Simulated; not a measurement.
Calculated with an electronic-structure code: TiPbO₃, settings compared

The input file (plane waves):

```yaml
crystal:
  lattice:
    - [3.94035273, 0.0, 4.19369865]
    - [0.0, 3.94035273, 0.0]
    - [3.94035273, 0.0, -4.19369865]
  atoms:
    - { symbol: Pb, position: [0.0, 0.0, 0.0] }
    - { symbol: Pb, position: [0.5, 0.0, 0.5] }
    - { symbol: Ti, position: [0.0191, 0.5, 0.4809] }
    - { symbol: Ti, position: [0.5191, 0.5, 0.9809] }
    - { symbol: O, position: [0.3065, 0.5, 0.1935] }
    - { symbol: O, position: [0.8065, 0.5, 0.6935] }
    - { symbol: O, position: [0.0575, 0.0, 0.4425] }
    - { symbol: O, position: [0.5575, 0.0, 0.9425] }
    - { symbol: O, position: [0.3075, 0.5, 0.6925] }
    - { symbol: O, position: [0.8075, 0.5, 0.1925] }
  symmetry: { tolerance: 0.0003 }
kpoints:
  mp_grid: { grid: [3, 5, 3], shift: [0, 0, 0] }
magnetization:
  spin_polarized: false
scf:
  occupations: { method: gaussian, width: 0.1573 }
hamiltonian:
  pseudopotentials: { kind: paw }
  xc: pbe
  hubbard:
    projectors: all-electron-ortho-atomic
    sites:
      - { species: Ti, l: d, u_eff: 6.57 }
      - { species: O, l: p, u_eff: 5.55 }
basis:
  ecutwfc: 420
output:
  forces: true
  stress: true
  eigenvalues: true
```

Launch command:

```bash
dft run input.yaml --threads 1 --pin off --max-ram 2560MiB --backend cpu --events-out ev --progress --plain --runs-dir out
```

Origin of the cell: a database entry, scaled a little.

Output of this run (shortened):

```
Pb: projections on atomic orbitals take those of the free atom [Xe 4f14] 5d10 6s2 6p2, of charge +0.00 (hamiltonian.pseudopotentials.projection_atoms); the dataset's partial waves leave at mo […]
Ti: projections on atomic orbitals take those of the free atom [Ne] 3s2 3p6 3d2 4s2, of charge +0.00 (hamiltonian.pseudopotentials.projection_atoms); the dataset's partial waves leave at most […]
O: projections on atomic orbitals take those of the free atom [He] 2s2 2p4, of charge +0.00 (hamiltonian.pseudopotentials.projection_atoms); the dataset's partial waves leave at most 1.9e-8 o […]
Pseudopotentials: kind: paw
Pseudopotential: Pb, paw, valence charge 14, recommended cutoff 420 eV (normal), Pb.paw
Pseudopotential: Ti, paw, valence charge 12, recommended cutoff 420 eV (normal), Ti.paw
Pseudopotential: O, paw, valence charge 6, recommended cutoff 420 eV (normal), O.paw
Functional definition: PBE
  exchange = pbe_x(kappa = kappa, mu = beta*pi^2/3)
  correlation = pbe_c(beta = beta)
Crystal: 10 atoms, lattice volume = 130.226 Å³
Basis set: ecut = 420 eV, 2559 PW (Γ), exchange–correlation on 80×54×80 points (8 copies of the dense FFT grid, shifted against one another)
[… 10 lines left out …]
Initial density: superposition of atomic densities (chi_scale 0.1, normalization cell, long waves of neutral atoms under a Hubbard term (reshape's long-wave potential 0.00 eV rms, cloud 2.26 Å wide))
Functional: x = pbe(κ = 0.804, μ = 0.219515), c = pbe(β = 0.066725)
SCF iter   1: F=—  HF=-32200.271360 eV  Δρ=9.77e-2  dr2=1.41e1
SCF iter   2: F=—  HF=-32200.168561 eV  Δρ=3.99e-2  dr2=1.40e0  defer=32
SCF iter   3: F=—  HF=-32200.602764 eV  Δρ=2.13e-2  dr2=6.70e-1  defer=32
SCF iter   4: F=—  HF=-32200.671101 eV  Δρ=6.34e-3  dr2=4.32e-2  defer=32
SCF iter   5: F=—  HF=-32200.680027 eV  Δρ=3.29e-3  dr2=1.11e-2  defer=26
SCF iter   6: F=—  HF=-32200.681192 eV  Δρ=9.19e-4  dr2=8.51e-4  defer=26
SCF iter   7: F=—  HF=-32200.681322 eV  Δρ=2.76e-4  dr2=7.77e-5  defer=26
SCF iter   8: F=—  HF=-32200.681385 eV  Δρ=6.69e-5  dr2=6.04e-6  defer=26
SCF iter   9: F=—  HF=-32200.681389 eV  Δρ=1.75e-5  dr2=4.00e-7  defer=26
SCF iter  10: F=-32200.681389 eV  HF=-32200.681389 eV  Δρ=4.56e-6  dr2=2.87e-8
SCF 1 converged in 10 iterations: F = -32200.681389 eV  dr2 = 2.87e-8
SCF converged after 10 iterations
Free energy (F): -32200.681389 eV
Harris-Foulkes:  -32200.681389 eV  (|F-HF|=1.28e-8)
Internal energy: -32200.681389 eV  (E = F + TS)
E sigma→0 (E₀):  -32200.681389 eV
Fermi energy:    10.690675 eV
--- Per-component energies (eV) ---
  E_band       = -450.459649
  E_kinetic    = 2172.900774
  E_local      = -5459.704016  (includes V_loc(G=0)·N_el)
  E_nonlocal   = 987.699077
  E_hartree    = 2091.413442
  E_xc         = -1086.481356
  E_vxc        = -1082.425977  (∫ρ·V_xc dr)
  E_hubbard    = 22.001299  (on-site DFT+U / exact-exchange correction)
  E_vhub       = -53.104233  (the Hubbard potential's part of the band-sum identity)
  E_paw        = -23839.286326  (= ΣΔE_a)
  E_vpaw       = -1198.660547  (= ΣTr[D̂ρ^β])
  E_aug_tail   = 0.015420  (compensation charges beyond the density's cutoff)
  E_ewald      = -7089.239703
  E_smearing   = -0.000000  (= −TS)
  Σ components = -32200.681389   (vs F -32200.681389, Δ=0.00e0)
--- Forces (eV/Å), atoms counted from 1 ---
  atom   1  Pb     0.000000    -0.000000    -0.168839
  atom   2  Pb     0.000000    -0.000000    -0.168839
[… 4 lines left out …]
  atom   7  O      0.000000    -0.000000     0.025330
  atom   8  O      0.000000    -0.000000     0.025330
  atom   9  O     -0.000000     0.000000     0.025905
  atom  10  O     -0.000000     0.000000     0.025905
  max |Σ_I F_I| component: 3.48e-5 eV/Å
--- Stress (GPa, compression-positive) ---
        1.262616       0.000000       0.000000
        0.000000       1.312550       0.000000
       -0.000000       0.000000       4.572588
  P = ⅓ Tr σ = 2.3826 GPa (23.826 kbar)
Occupation matrices written to <dir>
```

The same input was run again with these changes:

1. `scf.initial_density.chi_scale` default → 0.0
2. `hamiltonian.dispersion` default → d3bjatm; `basis.ecutwfc` 420 → "800 eV"
3. `total_charge` default → -1; `scf.lower_state_search` default → "off"
4. `kpoints.mp_grid.shift` [0, 0, 0] → [0.5, 0.5, 0.5]

```csv
run,end,SCF iterations,P (GPa),max force component (eV/Å),gap on mesh (eV),moment (μB),ΔE(σ→0) (meV/atom)
base,converged,10,2.38,0.934,3.34,–,0
1,converged,11,2.38,0.934,3.34,–,0.00
2,converged,10,-0.35,0.926,3.34,–,–
3,converged,10,–,2.311,–,–,–
4,converged,11,2.40,0.939,3.36,–,0.43
```

Energies are compared only where functional, datasets, charge and starting cell are the same.

Caveats of the base run: no spin-orbit coupling, though heavy elements are present; wide smearing.

Run 3: charged cell with a uniform background, whose pressure depends on convention; no moments, though an odd count or open d shells may carry them; the k mesh is coarse if the cell is a metal.

The base run ran for 11 s on 1 thread of Intel(R) Xeon(R) Platinum 8488C (Sapphire Rapids), with other jobs on the host, peak memory 0.55 GiB, from the program's own first density.
